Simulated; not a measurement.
GaSe:

```xyz
8
Lattice="3.7420 0.0000 0.0000 -1.8710 3.2407 0.0000 0.0000 0.0000 15.9190" Properties=species:S:1:pos:R:3 pbc="T T T"
Se    1.8710    1.0802    6.3676
Se    0.0000    2.1604   14.3271
Se    1.8710    1.0802    1.5919
Se    0.0000    2.1604    9.5514
Ga    1.8710    1.0802   13.1013
Ga    0.0000    2.1604    5.1418
Ga    1.8710    1.0802   10.7772
Ga    0.0000    2.1604    2.8177
```

Base run:

* Program: an electronic-structure code
* Functional: PBEsol
* Potentials or basis: built-in PAW
* Cutoff: 420 eV (not typed: the program's choice for these potentials)
* k mesh: 6 × 6 × 2
* Occupations: fermi-dirac, width 0.05 eV
* Spin: no spin polarisation

Its results: band gap on the k mesh 1.11 eV, direct; pressure 0.1 GPa; largest force 1.239 eV/Å.

After a change of settings the same cell gave: band gap on the k mesh 1.32 eV, direct; pressure 4.5 GPa; largest force 1.258 eV/Å. Which change was it?
A. functional from PBEsol to BLYP
B. functional from PBEsol to LDA
C. functional from PBEsol to revPBE

C.

revPBE binds less tightly than PBEsol, so the same cell stands under more pressure.

Caveats: this functional lacks dispersion, which binds the layers, so the pressure and a relaxed spacing across them are unreliable; the PAW data sets come from PBE, with cores solved anew for the run's functional, which leaves a small shift of forces and pressure; forces of over 1 eV/Å show positions far from the minimum, so gaps and moduli don't describe the material at rest.

Runs at the PBE level aren't shown here.

Cost: 5 timed runs behind this (inputs of 8 atoms) needed 11 to 20 s of wall time each (median 11 s), on 4 threads of Arm Neoverse V2. Of these: PBEsol band structure, 11 s; BLYP band structure, 11 s; LDA band structure, 19 s; revPBE band structure, 20 s. Launch command: `dft run input.yaml --threads 4 --pin off --max-ram 11264MiB --backend cpu --events-out ev --progress --plain --runs-dir out`. Each time covers all that its run computed. The hosts were shared, and the program was a development build.
